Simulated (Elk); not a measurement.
# Au in Elk: density of states with PBEsol

Aim: the density of states of Au with PBEsol.

All numbers are computed with Elk 11.2.3 (patched build); they aren't measurements. Logs are shortened: lines on timing, memory, paths and dates and some standing lists are left out, and cuts for length are marked.

**1. The cell of the first run**

The cell holds a slab with vacuum, 5 atoms: a = 2.900 Å, b = 2.900 Å, c = 24.760 Å, α = 90.00°, β = 90.00°, γ = 120.00°.

**2. Density of states, PBEsol (the (0 0 1) slab of Au, cut from the database cell, not relaxed)**

elk.in reads:

```
tasks
  0
  10
  33
  43
  53

xctype
  22

rgkmax
  7.5

gmaxvr
  14.0

lmaxapw
  9

lmaxo
  8

nrmtscf
  1.5

nempty
  8

epspot
  1e-06

epsengy
  1e-05

maxscl
  120

stype
  3

swidth
  0.001837466

mixtype
  1

trimvg
  .true.

tforce
  .true.

wplot
  200 100 1
  -0.6 0.5

plot3d
  0 0 0
  1 0 0
  0 1 0
  0 0 1
  11 11 89

tshift
  .false.

sppath
  './'

avec
  5.48020275760 0.00000000000 0.00000000000
  -2.74010137870 4.74599480592 0.00000000000
  0.00000000000 0.00000000000 46.78961884573

atoms
  1
  'Au.in'
  5
  0.6666666667 0.3333333334 0.3029079160   0.000 0.000 0.000
  0.3333333333 0.6666666666 0.4014539580   0.000 0.000 0.000
  0.6666666667 0.3333333334 0.5000000000   0.000 0.000 0.000
  0.3333333333 0.6666666666 0.5985460420   0.000 0.000 0.000
  0.6666666667 0.3333333334 0.6970920840   0.000 0.000 0.000

ngridk
  7 7 1
```

Au.in reads:

```
 'Au'                                       : spsymb
 'gold'                                     : spname
  -79.0000                                  : spzn
   359048.0562                              : spmass
  0.225018E-06    2.6200    44.0868    700    : rminsp, rmt, rmaxsp, nrmt
  22                                        : nstsp
   1   0   1   2.00000  T                   : nsp, lsp, ksp, occsp, spcore
   2   0   1   2.00000  T
   2   1   1   2.00000  T
   2   1   2   4.00000  T
   3   0   1   2.00000  T
   3   1   1   2.00000  T
   3   1   2   4.00000  T
   3   2   2   4.00000  T
   3   2   3   6.00000  T
   4   0   1   2.00000  T
   4   1   1   2.00000  T
   4   1   2   4.00000  T
   4   2   2   4.00000  T
   4   2   3   6.00000  T
   4   3   3   6.00000  F
   4   3   4   8.00000  F
   5   0   1   2.00000  T
   5   1   1   2.00000  F
   5   1   2   4.00000  F
   5   2   2   4.00000  F
   5   2   3   6.00000  F
   6   0   1   1.00000  F
   1                                        : apword
    0.1500   0  F                           : apwe0, apwdm, apwve
   0                                        : nlx
   7                                        : nlorb
   0   2                                    : lorbl, lorbord
    0.1500   0  F                           : lorbe0, lorbdm, lorbve
    0.1500   1  F
   1   2                                    : lorbl, lorbord
    0.1500   0  F                           : lorbe0, lorbdm, lorbve
    0.1500   1  F
   2   2                                    : lorbl, lorbord
    0.1500   0  F                           : lorbe0, lorbdm, lorbve
    0.1500   1  F
   3   2                                    : lorbl, lorbord
    0.1500   0  F                           : lorbe0, lorbdm, lorbve
    0.1500   1  F
   3   2                                    : lorbl, lorbord
    0.1500   0  F                           : lorbe0, lorbdm, lorbve
   -2.9275   0  T
   1   2                                    : lorbl, lorbord
    0.1500   0  F                           : lorbe0, lorbdm, lorbve
   -2.0422   0  T
   2   2                                    : lorbl, lorbord
    0.1500   0  F                           : lorbe0, lorbdm, lorbve
   -0.2406   0  T
```

Potentials or basis: APW+lo.

The run is started by

```sh
> OMP_NUM_THREADS=8 elk
```

INFO.OUT:

```text
┌─────────────────────────┐
│ Elk code version 11.2.3 │
└─────────────────────────┘

All units are atomic (Hartree, Bohr, etc.)

┌─────────────────────────────────────────────────┐
│ Ground-state run starting from atomic densities │
└─────────────────────────────────────────────────┘

Lattice vectors :
   5.480202758       0.000000000       0.000000000
  -2.740101379       4.745994806       0.000000000
   0.000000000       0.000000000       46.78961885

Reciprocal lattice vectors :
   1.146524241      0.6619460792      -0.000000000
   0.000000000       1.323892158       0.000000000
   0.000000000      -0.000000000      0.1342858835

Unit cell volume      :    1216.951843
Brillouin zone volume :   0.2038291119

Muffin-tin inner radius fraction :   0.1000000000E-01

Nuclei treated as point charges

Species : 1 (Au)
 parameters loaded from : Au.in
 name : gold
 nuclear charge    :   -79.00000000
 electronic charge :    79.00000000
 atomic mass :    359048.0562
 muffin-tin radius :    2.620000000
 number of radial points in muffin-tin :   1049
 inner part over the whole radius :   0.9907474074E-02
 number on inner part of muffin-tin    :    759
 approximate nuclear radius :   0.1033733540E-03
 number of mesh points to nuclear radius :    412
 atomic positions (lattice), magnetic fields (Cartesian) :
  1 :   0.66666667  0.33333333  0.30290792    0.00000000  0.00000000  0.00000000
  2 :   0.33333333  0.66666667  0.40145396    0.00000000  0.00000000  0.00000000
  3 :   0.66666667  0.33333333  0.50000000    0.00000000  0.00000000  0.00000000
  4 :   0.33333333  0.66666667  0.59854604    0.00000000  0.00000000  0.00000000
  5 :   0.66666667  0.33333333  0.69709208    0.00000000  0.00000000  0.00000000

Total number of atoms per unit cell :    5
Total muffin-tin volume :    376.6712624
 ratio of muffin-tin to unit cell volume :   0.3095202694

Spin treatment :
 spin-unpolarised

Number of Bravais lattice symmetries :   24
Number of crystal symmetries         :   12
Crystal has no inversion symmetry
Complex Hermitian eigensolver will be used

k-point grid :      7     7     1
k-point offset :    0.000000000       0.000000000       0.000000000
k-point set is reduced with full crystal symmetry group
Total number of k-points :       12

Muffin-tin radius times maximum |G+k| :    7.500000000
 using average radius
Maximum |G+k| for APW functions       :    2.862595420
Maximum (1/2)|G+k|²                   :    4.097226269
Maximum |G| for potential and density :    14.00000000
Constant for pseudocharge density :    9
 order of it for each species :   16
 order of it for pair densities of each species (exact exchange by exxq0 0: 18) :   11
Radial integration step length :    1

G-vector grid sizes :     25    25   210
Number of G-vectors :    56285

Maximum angular momentum used for
 APW functions            :    9
 outer part of muffin-tin :    8
 inner part of muffin-tin :    2

Total nuclear charge    :   -395.0000000
Total core charge       :    240.0000000
Total valence charge    :    155.0000000
Total excess charge     :    0.000000000
Total electronic charge :    395.0000000

Effective Wigner radius, rₛ :   0.9026704578

Number of empty states         :     40
Total number of valence states :    118
Total number of core states    :    240

Third-order local-orbitals added for an l without core states : T
Total number of local-orbitals :    190

Exchange-correlation functional :     22     0     0
 PBEsol, Phys. Rev. Lett. 100, 136406 (2008)
 gradient requirement :    1
 generalised gradient approximation (GGA)

Smearing type :    3
 Fermi-Dirac
Smearing width :   0.1837466000E-02
Effective electronic temperature (K) :    580.2258717

Mixing type :    1
 Adaptive linear mixing

Kohn-Sham potential initialised from atomic data

┌──────────────────────────────┐
│ Self-consistent loop started │
└──────────────────────────────┘

┌─────────────────┐
│ Loop number : 1 │
└─────────────────┘

Energies :
 Fermi                       :    -0.36848331399008E-01
 sum of occupied eigenvalues :     -58668.885592996
 electron kinetic            :      109370.98051254
 core electron kinetic       :      104978.19440552
 Coulomb                     :     -202776.84628462
 Coulomb potential           :     -165746.57743124
 nuclear-nuclear             :      30157.824527378
 electron-nuclear            :     -300233.96118658
 Madelung                    :     -119903.55756900
 xc potential                :     -2293.2886742996
 exchange                    :     -1771.9259533703
 correlation                 :     -27.182689475077
 electron entropic           :    -0.93646612786826E-03
 total energy                :     -95204.975351389

Density of states at Fermi energy :    87.58479259
 (states/Hartree/unit cell)

Estimated indirect band gap :   0.4707193821E-02
 from k-point 4 to k-point 9
Estimated direct band gap   :   0.1127899995E-01
 at k-point 9

Charges :
 core                        :    240.0000000
 valence                     :    155.0000000
 interstitial                :    7.191683647
 muffin-tins (core leakage)
  species : 1 (Au)
   atom 1                    :    77.53827236     (  0.2781585555E-03)
   atom 2                    :    77.58086771     (  0.2815003913E-03)
   atom 3                    :    77.57003623     (  0.2815052301E-03)
   atom 4                    :    77.58086771     (  0.2815003913E-03)
   atom 5                    :    77.53827236     (  0.2781585555E-03)
 total in muffin-tins        :    387.8083164
 total calculated charge     :    394.9964624
 total charge                :    395.0000000
 error                       :   0.3537591075E-02

┌─────────────────┐
│ Loop number : 2 │
└─────────────────┘

Energies :
 Fermi                       :    -0.37747345824630E-01
 sum of occupied eigenvalues :     -58677.370790169
 electron kinetic            :      109378.04295684
 core electron kinetic       :      104977.68859668
 Coulomb                     :     -202788.43569199
 Coulomb potential           :     -165705.33122674
 nuclear-nuclear             :      30157.824527378
 electron-nuclear            :     -300298.61374744
 Madelung                    :     -119935.77007863
 xc potential                :     -2350.0825202779
 exchange                    :     -1772.5089648833
 correlation                 :     -27.188527672761
 electron entropic           :    -0.99755364003877E-03
 total energy                :     -95210.091225259

Density of states at Fermi energy :    100.2000467
 (states/Hartree/unit cell)

Estimated indirect band gap :   0.2423260598E-02
 from k-point 1 to k-point 9
Estimated direct band gap   :   0.1365533441E-01
 at k-point 9

Charges :
 core                        :    240.0000000
 valence                     :    155.0000000
 interstitial                :    6.961830887
 muffin-tins (core leakage)
  species : 1 (Au)
   atom 1                    :    77.54253442     (  0.2720105938E-03)
   atom 2                    :    77.64411596     (  0.2747804313E-03)
   atom 3                    :    77.66486835     (  0.2746293837E-03)
   atom 4                    :    77.64411596     (  0.2747804313E-03)
   atom 5                    :    77.54253442     (  0.2720105938E-03)
 total in muffin-tins        :    388.0381691
 total calculated charge     :    394.9965110
 total charge                :    395.0000000
 error                       :   0.3489017609E-02

RMS change in Kohn-Sham potential (target) :   0.1628193862     (  0.1000000000E-05)
Absolute change in total energy (target)   :    5.115873870     (  0.1000000000E-04)

[... 58 loops left out; their totals and residuals stand in TOTENERGY.OUT and RMSDVS.OUT ...]

┌──────────────────┐
│ Loop number : 61 │
└──────────────────┘

Energies :
 Fermi                       :     0.35171237457487E-01
 sum of occupied eigenvalues :     -58662.590085869
 electron kinetic            :      109397.44226030
 core electron kinetic       :      104977.10755192
 Coulomb                     :     -202809.72592198
 Coulomb potential           :     -165687.62538856
 nuclear-nuclear             :      30157.824527378
 electron-nuclear            :     -300359.52341103
 Madelung                    :     -119965.91322769
 xc potential                :     -2372.4069576072
 exchange                    :     -1773.7369955912
 correlation                 :     -27.198505737425
 electron entropic           :    -0.62791421017499E-03
 total energy                :     -95213.219790919

Density of states at Fermi energy :    57.09515367
 (states/Hartree/unit cell)

Estimated indirect band gap :   0.7440564539E-02
 from k-point 11 to k-point 5
Estimated direct band gap   :   0.2879846233E-01
 at k-point 5

Charges :
 core                        :    240.0000000
 valence                     :    155.0000000
 interstitial                :    6.419457205
 muffin-tins (core leakage)
  species : 1 (Au)
   atom 1                    :    77.67929340     (  0.2565970794E-03)
   atom 2                    :    77.74099971     (  0.2577707831E-03)
   atom 3                    :    77.73995657     (  0.2576982851E-03)
   atom 4                    :    77.74099971     (  0.2577707831E-03)
   atom 5                    :    77.67929340     (  0.2565970794E-03)
 total in muffin-tins        :    388.5805428
 total calculated charge     :    394.9966419
 total charge                :    395.0000000
 error                       :   0.3358072439E-02

RMS change in Kohn-Sham potential (target) :   0.9987398643E-06 (  0.1000000000E-05)
Absolute change in total energy (target)   :   0.5333160516E-05 (  0.1000000000E-04)

Convergence targets achieved

┌──────────────────┐
│ Loop number : 62 │
└──────────────────┘

Energies :
 Fermi                       :     0.35171353853140E-01
 sum of occupied eigenvalues :     -58662.590042531
 electron kinetic            :      109397.44225692
 core electron kinetic       :      104977.10755660
 Coulomb                     :     -202809.72592609
 Coulomb potential           :     -165687.62535091
 nuclear-nuclear             :      30157.824527378
 electron-nuclear            :     -300359.52345691
 Madelung                    :     -119965.91325064
 xc potential                :     -2372.4069485427
 exchange                    :     -1773.7369955241
 correlation                 :     -27.198505739003
 electron entropic           :    -0.62791433666234E-03
 total energy                :     -95213.219798345

Density of states at Fermi energy :    57.09517068
 (states/Hartree/unit cell)

Estimated indirect band gap :   0.7440559575E-02
 from k-point 11 to k-point 4
Estimated direct band gap   :   0.2879846747E-01
 at k-point 4

Charges :
 core                        :    240.0000000
 valence                     :    155.0000000
 interstitial                :    6.419457245
 muffin-tins (core leakage)
  species : 1 (Au)
   atom 1                    :    77.67929329     (  0.2565970803E-03)
   atom 2                    :    77.74099984     (  0.2577708022E-03)
   atom 3                    :    77.73995650     (  0.2576982903E-03)
   atom 4                    :    77.74099984     (  0.2577708022E-03)
   atom 5                    :    77.67929329     (  0.2565970803E-03)
 total in muffin-tins        :    388.5805428
 total calculated charge     :    394.9966419
 total charge                :    395.0000000
 error                       :   0.3358072555E-02

┌──────────────────────────────┐
│ Self-consistent loop stopped │
└──────────────────────────────┘

Warning : core states of species 1 leak from the muffin-tin :   0.2577708022E-03

Wrote STATE.OUT

Warning : forces can be off the total's slope at a low rgkmax or by a GGA

Forces :
 species :    1 (Au)
  atom :    1
   Hellmann-Feynman          :     0.00000000   -0.00000000    0.66561525
   IBS                       :    -0.00000000    0.00000000   -0.66065605
   total force               :     0.00000000    0.00000000    0.00495920
   total magnitude           :     0.00495920
  atom :    2
   Hellmann-Feynman          :     0.00000000    0.00000000   -0.07294050
   IBS                       :    -0.00000000   -0.00000000    0.07495698
   total force               :     0.00000000   -0.00000000    0.00201647
   total magnitude           :     0.00201647
  atom :    3
   Hellmann-Feynman          :    -0.00000000   -0.00000000    0.00000000
   IBS                       :     0.00000000    0.00000000   -0.00000000
   total force               :    -0.00000000    0.00000000    0.00000000
   total magnitude           :     0.00000000
  atom :    4
   Hellmann-Feynman          :     0.00000000    0.00000000    0.07294050
   IBS                       :     0.00000000   -0.00000000   -0.07495698
   total force               :     0.00000000   -0.00000000   -0.00201647
   total magnitude           :     0.00201647
  atom :    5
   Hellmann-Feynman          :     0.00000000   -0.00000000   -0.66561525
   IBS                       :     0.00000000    0.00000000    0.66065605
   total force               :     0.00000000    0.00000000   -0.00495920
   total magnitude           :     0.00495920
```

Wall time 2.3 min (8 threads of Arm Neoverse V2, shared host); peak memory 0.68 GiB.

What came out:

- Free energy: -2590883.6997 eV
- Largest force: 0.255 eV/Å
- Band gap on the k mesh: none (metal or under the smearing width)
- Work function: 5.56 eV
- Density of states at the Fermi level: 2.10 states/eV per cell

Forces on the atoms (eV/Å):
```
Au   0.000  0.000  0.255
Au   0.000  0.000  0.104
Au   0.000  0.000  0.000
Au   0.000  0.000 -0.104
Au   0.000  0.000 -0.255
```

States per cell in windows of 1 eV (zero at the Fermi level; states under -8 eV left out):
```csv
from (eV),total,Au3_d,Au2_d,Au4_d,Au1_d,Au5_d,Au3_s
-8.0,0.67,0.02,0.01,0.01,0.01,0.01,0.08
-7.0,3.19,0.49,0.35,0.35,0.10,0.10,0.20
-6.0,6.89,1.03,1.24,1.24,0.65,0.65,0.08
-5.0,9.74,1.81,1.71,1.71,1.38,1.38,0.03
-4.0,13.19,2.11,1.98,1.98,2.53,2.53,0.04
-3.0,9.54,1.50,1.45,1.45,2.10,2.10,0.01
-2.0,9.26,1.56,1.78,1.78,1.74,1.74,0.02
-1.0,1.91,0.23,0.22,0.22,0.21,0.21,0.04
0.0,1.56,0.14,0.13,0.13,0.13,0.13,0.05
1.0,1.95,0.13,0.13,0.13,0.12,0.12,0.08
2.0,1.63,0.08,0.08,0.08,0.09,0.09,0.09
3.0,0.80,0.03,0.03,0.03,0.03,0.03,0.04
4.0,1.67,0.06,0.07,0.07,0.06,0.06,0.10
5.0,3.17,0.11,0.09,0.09,0.08,0.08,0.14
6.0,2.60,0.05,0.06,0.06,0.05,0.05,0.08
7.0,2.26,0.04,0.05,0.05,0.04,0.04,0.05
```

Caveat: levels beside a vacuum are less certain in this program; with lmaxo under 10 this program's forces and energies of distorted or low-symmetry cells aren't converged; forces at this basis size can be off by some per cent; some core charge leaks from the spheres.
